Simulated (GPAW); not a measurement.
# MgB2 (P6/mmm) in GPAW: further runs, part 2 of 2

GPAW 26.7.0. The steps go on from the part before.

## 5. Relaxation of cell and atoms, PBEsol, target pressure 5 GPa, at which the enthalpy is minimised

Input file run.py:

```python
from ase import Atoms
from ase.filters import FrechetCellFilter
from ase.io import write
from ase.optimize import BFGS
from ase.units import GPa
from gpaw import GPAW, PW, setup_paths

setup_paths.insert(0, '.')

atoms = Atoms(['Mg', 'B', 'B'],
              cell=[[3.085, 0.0, 0.0],
                    [-1.5425, 2.6716883707, 0.0],
                    [0.0, 0.0, 3.523]],
              scaled_positions=[[0.0, 0.0, 0.0],
                                [0.6666666667, 0.3333333333, 0.5],
                                [0.3333333333, 0.6666666667, 0.5]],
              pbc=True)

calc = GPAW(mode=PW(800),
            xc='PBEsol',
            kpts={'size': (7, 7, 6), 'gamma': True},
            occupations={'name': 'fermi-dirac', 'width': 0.05},
            nbands=17,
            convergence={'density': 1e-05, 'forces': 0.0001},
            maxiter=150,
            txt='gpaw.txt')
atoms.calc = calc
opt = BFGS(FrechetCellFilter(atoms, scalar_pressure=5 * GPa), trajectory='relax.traj', logfile='-')
done = opt.run(fmax=0.02, steps=60)
calc.write('gs.gpw')
write('result.traj', atoms)
print('Converged:', done)
print('Cell:', atoms.cell.cellpar().round(4))
print('Volume:', round(atoms.get_volume(), 4))
print(atoms.get_scaled_positions().round(5))
```

Potentials or basis: PAW data sets generated in the run's folder for this functional, pw.

Started as:

```console
gpaw-setup -f PBEsol B Mg
OMP_NUM_THREADS=1 python run.py
```

gpaw.txt:

```text
__  _  _
 | _ |_)|_||  |
 |__||  | ||/\| - 26.7.0

Input parameters:
  mode=PW(ecut=800.0),
  convergence={'density': 1e-05, 'forces': 0.0001},
  kpts=MonkhorstPack(size=(7, 7, 6), gamma=True),
  maxiter=150,
  nbands=17,
  occupations=Occupations(name='fermi-dirac', width=0.05),
  xc=XC(name='PBEsol')

Diagonalizing LCAO Hamiltonian
Converting LCAO to pw mode

         B  B

       Mg

Atoms  # Å, Bohr magnetons
|   | symbol |         x |        y |        z |    initial magnetic moments |
|---|--------|-----------|----------|----------|-----------------------------|
| 0 |     Mg |  0.000000 | 0.000000 | 0.000000 | ( 0.0000,  0.0000,  0.0000) |
| 1 |      B |  1.542500 | 0.890563 | 1.761500 | ( 0.0000,  0.0000,  0.0000) |
| 2 |      B | -0.000000 | 1.781126 | 1.761500 | ( 0.0000,  0.0000,  0.0000) |
[... 1483 lines left out ...]
| 0 |     Mg | -0.000000 | -0.000000 | -0.000000 | ( 0.0000,  0.0000,  0.0000) |
| 1 |      B |  1.517738 |  0.876266 |  1.728637 | ( 0.0000,  0.0000,  0.0000) |
| 2 |      B | -0.000000 |  1.752533 |  1.728637 | ( 0.0000,  0.0000,  0.0000) |

Unit cell  # Å
| periodic |         x |        y |         z |  lengths |     angles |
|----------|-----------|----------|-----------|----------|------------|
|      yes |  3.035476 | 0.000000 | -0.000000 | 3.035476 |  90.000000 |
|      yes | -1.517738 | 2.628799 |  0.000000 | 3.035476 |  90.000000 |
|      yes |  0.000000 | 0.000000 |  3.457274 | 3.457274 | 120.000000 |

Number of symmetries: 24
Symmetry operations  # r_c * U_cc + t_c -> r_c
|    | kind |            matrix            |
|----|------|------------------------------|
|  0 |  σ   |  1, 1, 0,  0,-1, 0,  0, 0, 1 |
|  1 |  C2  |  1, 1, 0,  0,-1, 0,  0, 0,-1 |
|  2 |  C6  |  1, 1, 0, -1, 0, 0,  0, 0, 1 |
|  3 |  S6  |  1, 1, 0, -1, 0, 0,  0, 0,-1 |
|  4 |  E   |  1, 0, 0,  0, 1, 0,  0, 0, 1 |
|  5 |  σ   |  1, 0, 0,  0, 1, 0,  0, 0,-1 |
|  6 |  σ   |  1, 0, 0, -1,-1, 0,  0, 0, 1 |
|  7 |  C2  |  1, 0, 0, -1,-1, 0,  0, 0,-1 |
|  8 |  σ   |  0, 1, 0,  1, 0, 0,  0, 0, 1 |
[... 200 lines left out ...]
Stress tensor  # eV/Ang^3
|         x |         y |         z |
|-----------|-----------|-----------|
| -0.029899 | -0.000000 |  0.000000 |
|  0.000000 | -0.029899 |  0.000000 |
|  0.000000 |  0.000000 | -0.029947 |

Forces  # eV/Ang
|        x |       y |       z |
|----------|---------|---------|
|  0.00000 | 0.00000 | 0.00000 |  # Mg   0
| -0.00000 | 0.00000 | 0.00000 |  # B    1
| -0.00000 | 0.00000 | 0.00000 |  # B    2

# Writing to gs.gpw (mode='')
```

It took 2.1 min on 1 thread of Intel Xeon Platinum 8175M at 2.50GHz (Skylake/Cascade Lake), shared host; peak memory 0.24 GiB.

Results:

| Property | Result |
| --- | --- |
| Free energy | -16.4241 eV |
| Relaxed volume | 9.20 Å³/atom |
| Relaxed cell | a = 3.035 Å, b = 3.035 Å, c = 3.457 Å, α = 90.00°, β = 90.00°, γ = 120.00° |
| Space group after relaxing (to 0.05 Å) | P6/mmm (No. 191) |
| Energy change on relaxing (the enthalpy is what falls) | +2.5 meV/atom |
| Ionic steps | 7 |
| Pressure after relaxing | 4.8 GPa |
| Band gap on the k mesh | none (metal or under the smearing width) |

Step by step:
```
step  energy change (eV)  largest force (eV/Å)  pressure (GPa)  volume (Å³)
   1              0.0000                0.0000           -3.27        29.04
   2             -0.0035                0.0000           -2.19        28.83
   3              0.0087                0.0000            5.20        27.57
   4              0.0071                0.0000            4.90        27.61
   5              0.0061                0.0000            4.67        27.64
   6              0.0062                0.0000            4.60        27.63
   7              0.0075                0.0000            4.79        27.59
```

Final structure:
```cif
data_structure
_symmetry_space_group_name_H-M 'P 1'
_symmetry_Int_Tables_number 1
_cell_length_a 3.0355
_cell_length_b 3.0355
_cell_length_c 3.4573
_cell_angle_alpha 90.000
_cell_angle_beta 90.000
_cell_angle_gamma 120.000
_cell_volume 27.59
loop_
_atom_site_label
_atom_site_type_symbol
_atom_site_fract_x
_atom_site_fract_y
_atom_site_fract_z
_atom_site_occupancy
Mg1 Mg 0.00000 0.00000 0.00000 1
B1 B 0.66667 0.33333 0.50000 1
B2 B 0.33333 0.66667 0.50000 1
```

Levels at points of the mesh, in eV from the Fermi level:
| k point | band 4 | band 5 | band 6 | band 7 | band 8 | band 9 | band 10 | band 11 | band 12 | band 13 |
| --- | --- | --- | --- | --- | --- | --- | --- | --- | --- | --- |
| (0.00, 0.00, 0.00) | -41.57 | -12.56 | -2.86 | 0.52 | 0.52 | 1.95 | 6.61 | 6.61 | 8.77 | 10.52 |
| (0.00, 0.00, 0.50) | -41.57 | -11.19 | -7.51 | 0.93 | 0.93 | 6.92 | 6.92 | 8.37 | 10.61 | 10.78 |

Caveat: the real-space grid changes only in steps as the cell moves.

## 6. The reference run

An earlier run on the cell as given: functional PBEsol; potentials or basis PAW data sets generated in the run's folder for this functional; cutoff 800 eV; basis pw; k mesh 10 × 10 × 8; occupations fermi-dirac, width 0.05 eV; no spin polarisation.

- Pressure: -3.1 GPa
- Band gap on the k mesh: none (metal or under the smearing width)

## 7. Overview

```tsv
task	level	potentials or basis	cell	k mesh	cutoff (eV)	maxiter	convergence	data set	optimizer	fmax	gap on the mesh (eV)	pressure (GPa)
single point	LDA	the program's PAW data sets (release 1.2.1) made for this functional, other valence, pw	as given	8 × 8 × 6	650	120	default	Mg 2	-	-	none	-6.2
relaxation of cell and atoms	PBEsol	PAW data sets generated in the run's folder for this functional, pw	relaxed	7 × 7 × 6	800	150	density=1e-05 forces=0.0001	-	BFGS	0.02 eV/Å	none	0.0
relaxation of cell and atoms	PBEsol	PAW data sets generated in the run's folder for this functional, pw	relaxed to 2 GPa	7 × 7 × 6	800	150	density=1e-05 forces=0.0001	-	BFGS	0.02 eV/Å	none	1.8
relaxation of cell and atoms	PBEsol	PAW data sets generated in the run's folder for this functional, pw	relaxed to 5 GPa	7 × 7 × 6	800	150	density=1e-05 forces=0.0001	-	BFGS	0.02 eV/Å	none	4.8
single point	PBEsol	PAW data sets generated in the run's folder for this functional, pw	as given	10 × 10 × 8	800	150	-	-	-	-	none	-3.1
```

Alike in all rows: no spin polarisation; smearing fermi-dirac 0.05 eV.

Caveats: the real-space grid changes only in steps as the cell moves (some runs); the cutoff is short for stress and forces, so pressures can be off by a GPa or more (some runs).

Total energies depend on the potentials used, so only differences within one code and one set of settings carry meaning.
